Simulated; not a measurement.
The system is TiO2.

```
Ti O
1.0
     4.81270    0.00000    0.00000
     0.00000    4.87188    0.00000
    -0.86289    0.00000    4.96659
Ti O
4 8
Direct
  0.27744 0.05281 0.21315
  0.72256 0.55281 0.28685
  0.72256 0.94719 0.78685
  0.27744 0.44719 0.71315
  0.06384 0.17697 0.85156
  0.93616 0.67697 0.64844
  0.93616 0.82303 0.14844
  0.06384 0.32303 0.35156
  0.44536 0.75763 0.46677
  0.55464 0.25763 0.03323
  0.55464 0.24237 0.53323
  0.44536 0.74237 0.96677
```

The cell comes from a database or a generator and needn't be the stable form of this composition.

```yaml
Program: an electronic-structure code
Task: relaxation of cell and atoms
Functional: RPBE
Potentials_or_basis: built-in PAW
Cutoff: "420 eV (not typed: the program's choice for these potentials)"
k_mesh: 6 × 6 × 6
Occupations: fermi-dirac, width 0.05 eV
Spin: no spin polarisation
```

At the start: volume 9.70 Å³/atom.

Problem. How do energy, volume and symmetry change on relaxing?

Solution. It ends after 24 steps and the volume is 11.94 Å³/atom (+23.1 %); space group I4_1/amd (No. 141, to 0.05 Å).

Step by step:
| step | energy change (eV) | largest force (eV/Å) | volume (Å³) |
| --- | --- | --- | --- |
| 1 | 0.0000 | 0.1259 | 116.45 |
| 2 | -0.1142 | 0.1538 | 119.86 |
| 3 | -0.1275 | 0.1456 | 121.40 |
| 4 | -0.1510 | 0.2023 | 121.85 |
| 5 | -0.1707 | 0.1196 | 123.44 |
| 6 | -0.2039 | 0.1046 | 125.94 |
| 7 | -0.2774 | 0.4968 | 130.54 |
| 8 | -0.3572 | 0.1492 | 132.60 |
| 9 | -0.3765 | 0.0882 | 133.25 |
| 10 | -0.3796 | 0.0202 | 133.39 |
| 11 | -0.3796 | 0.0020 | 133.43 |
| 12 | -0.6331 | 0.0066 | 133.43 |
| 13 | -0.7925 | 0.1218 | 139.15 |
| 14 | -0.9582 | 0.2597 | 143.31 |
| 15 | -0.9651 | 0.4358 | 144.84 |
| 16 | -1.0886 | 0.0316 | 142.21 |
| 17 | -1.0872 | 0.0098 | 142.66 |
| 18 | -1.0885 | 0.0039 | 142.50 |
| 19 | -1.2771 | 0.0114 | 142.50 |
| 20 | -1.3054 | 0.0039 | 143.13 |
| 21 | -1.3063 | 0.0021 | 143.35 |
| 22 | -1.3116 | 0.0022 | 143.35 |
| 23 | -1.3119 | 0.0005 | 143.33 |
| 24 | -1.3117 | 0.0005 | 143.33 |

Final structure:
```
CELL_PARAMETERS angstrom
5.33435 0.00000 -0.88127
0.00000 5.40681 0.00000
-1.86587 0.00000 5.27774
ATOMIC_POSITIONS crystal
Ti 0.25000 0.12492 0.25000
Ti 0.75000 0.62492 0.25000
Ti 0.75000 0.87508 0.75000
Ti 0.25000 0.37508 0.75000
O 0.04427 0.12511 0.83863
O 0.95573 0.62511 0.66137
O 0.95573 0.87489 0.16137
O 0.04427 0.37489 0.33863
O 0.54426 0.87489 0.33863
O 0.45574 0.37489 0.16137
O 0.45574 0.12511 0.66137
O 0.54426 0.62511 0.83863
```

Caveat: the volume moved by over 15 %; the plane-wave basis is chosen anew once the cell has moved, so the energies of steps on either side of that aren't comparable; the pressure holds a Pulay correction of +0.6 GPa for the finite cutoff; the PAW data sets come from PBE, with cores solved anew for the run's functional, which leaves a small shift of forces and pressure.

The RPBE cell relaxation behind this (12 atoms in its input) needed 5.4 min on 4 threads of Arm Neoverse V1, with a peak memory of 0.86 GiB. The command was `dft run input.yaml --threads 4 --pin off --max-ram 11264MiB --backend cpu --events-out ev --progress --plain --runs-dir out`. The host was shared with other jobs. The program was a development build.
